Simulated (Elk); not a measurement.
**Se: levels along high-symmetry lines**

```yaml
crystal:
  lattice:
    - [1.39427, -4.03900, 0.00000]
    - [1.39427, 4.03900, 0.00000]
    - [0.00000, 0.00000, 4.61343]
  atoms:
    - { symbol: Se, position: [0.93566, 0.06434, 0.75000] }
    - { symbol: Se, position: [0.06434, 0.93566, 0.25000] }
```

Atom numbers follow the list: Se1, Se2.

Structure from Materials Project entry mp-1009757 (possibly hypothetical), not relaxed further.

Level of theory: DFT, PBE, all-electron APW+lo, Dirac cores, scalar-relativistic bands (Elk 11.2.3 with local patches).

Sampling and basis: a Γ-centred 11×11×6 k mesh, Fermi–Dirac smearing of 0.0816 eV, R·Kmax = 8 on the mean sphere radius, lmax = 10, no spin polarisation; no run of a second program bears this one out, and levels, gaps and moments can depend on Elk's basis and start.

Points in fractions of the reciprocal vectors of this cell: Γ (0, 0, 0), Y (-0.5, 0.5, 0), C0 (-0.28, 0.72, 0), Σ0 (0.28, 0.28, 0), Z (0, 0, 0.5), A0 (0.28, 0.28, 0.5), E0 (-0.28, 0.72, 0.5), T (-0.5, 0.5, 0.5). The path joins them by straight lines in the order Γ–Y–C0–Σ0–Γ–Z–A0–E0–T; legs that retrace an earlier one aren't tabulated. Energies are in eV from the Fermi level.

(1) Metal or insulator at this level of theory?

(2) Tabulate bands 12 to 19, counted from the lowest band of the run, along the path.

Answers

(1) No gap opens: metallic or semimetallic.

(2) 
```tsv
k (1/Å)	point	band 12	band 13	band 14	band 15	band 16	band 17	band 18	band 19
0.00	Γ	-11.89	-6.50	-2.28	-2.11	2.11	2.45	4.49	5.56
0.19		-11.92	-6.45	-2.98	-1.67	2.08	2.15	4.51	5.67
0.39		-11.98	-6.35	-3.65	-1.66	1.53	2.01	4.54	6.65
0.58		-12.06	-6.24	-4.07	-1.92	0.98	1.95	4.58	8.51
0.78	Y	-12.10	-6.19	-4.20	-2.05	0.78	1.92	4.59	8.56
0.98		-11.98	-6.09	-4.07	-1.95	0.77	0.89	3.68	9.94
1.17		-11.64	-5.81	-3.71	-1.65	-1.37	1.23	1.77	9.95
1.37		-11.09	-5.40	-3.49	-3.13	-1.19	-0.25	1.77	7.73
1.57		-10.43	-5.24	-4.96	-2.47	-1.93	-0.68	2.43	6.04
1.77	C0	-9.86	-6.32	-4.66	-3.25	-1.57	-0.30	3.08	5.06
1.98		-9.74	-6.48	-4.63	-3.44	-1.30	-0.27	3.26	5.00
2.18		-9.69	-6.53	-4.62	-3.50	-1.13	-0.30	3.32	5.05
2.39		-9.74	-6.48	-4.63	-3.44	-1.30	-0.27	3.26	5.00
2.59	Σ0	-9.86	-6.32	-4.66	-3.25	-1.57	-0.30	3.08	5.06
2.80		-9.71	-6.43	-4.67	-3.47	-0.98	-0.28	3.52	4.96
3.01		-10.14	-5.42	-5.04	-2.55	-0.87	-0.66	3.53	5.83
3.22		-10.80	-5.57	-3.67	-1.40	-1.20	-0.61	3.22	6.81
3.43		-11.38	-6.05	-1.99	-1.71	-1.19	1.40	2.84	6.15
3.64		-11.76	-6.38	-2.17	-2.00	0.90	2.55	3.46	5.71
3.85	Γ	-11.89	-6.50	-2.28	-2.11	2.11	2.45	4.49	5.56
4.02		-12.19	-6.16	-2.34	-1.92	2.07	2.18	4.37	6.04
4.19		-12.88	-5.37	-2.56	-1.36	1.41	2.39	4.06	5.35
4.36		-13.68	-4.49	-3.01	-0.52	0.87	2.73	3.62	4.81
4.53	Z	-14.42	-3.68	-3.68	0.30	0.30	3.15	3.15	4.98
4.74		-14.30	-3.57	-3.57	0.42	0.42	1.98	1.98	5.16
4.96		-13.92	-3.27	-3.27	-0.22	-0.22	0.78	0.78	5.61
5.17		-13.34	-2.91	-2.91	-2.34	-2.34	1.32	1.32	6.28
5.38		-12.69	-4.19	-4.19	-2.47	-2.47	1.93	1.93	6.32
5.59		-12.21	-5.18	-5.18	-2.44	-2.44	2.40	2.40	5.72
5.80	A0	-12.24	-5.07	-5.07	-2.86	-2.86	2.50	2.50	6.12
5.96		-12.18	-5.21	-5.21	-2.67	-2.67	2.48	2.48	5.77
6.12		-12.16	-5.29	-5.29	-2.51	-2.51	2.43	2.43	5.45
6.29		-12.16	-5.29	-5.29	-2.51	-2.51	2.43	2.43	5.45
6.45		-12.18	-5.21	-5.21	-2.67	-2.67	2.48	2.48	5.77
6.62	E0	-12.24	-5.07	-5.07	-2.86	-2.86	2.50	2.50	6.12
6.82		-12.70	-4.04	-4.04	-3.44	-3.44	2.24	2.24	7.16
7.02		-13.29	-4.22	-4.22	-2.19	-2.19	1.83	1.83	8.17
7.21		-13.79	-4.75	-4.75	-0.15	-0.15	1.45	1.45	8.35
7.41		-14.12	-5.09	-5.09	1.06	1.06	2.03	2.03	8.19
7.61	T	-14.24	-5.20	-5.20	1.00	1.00	3.05	3.05	8.11
```

Timing: the Elk run behind this (2 atoms in its input) took 2.7 min of wall time on one thread (processor not recorded).
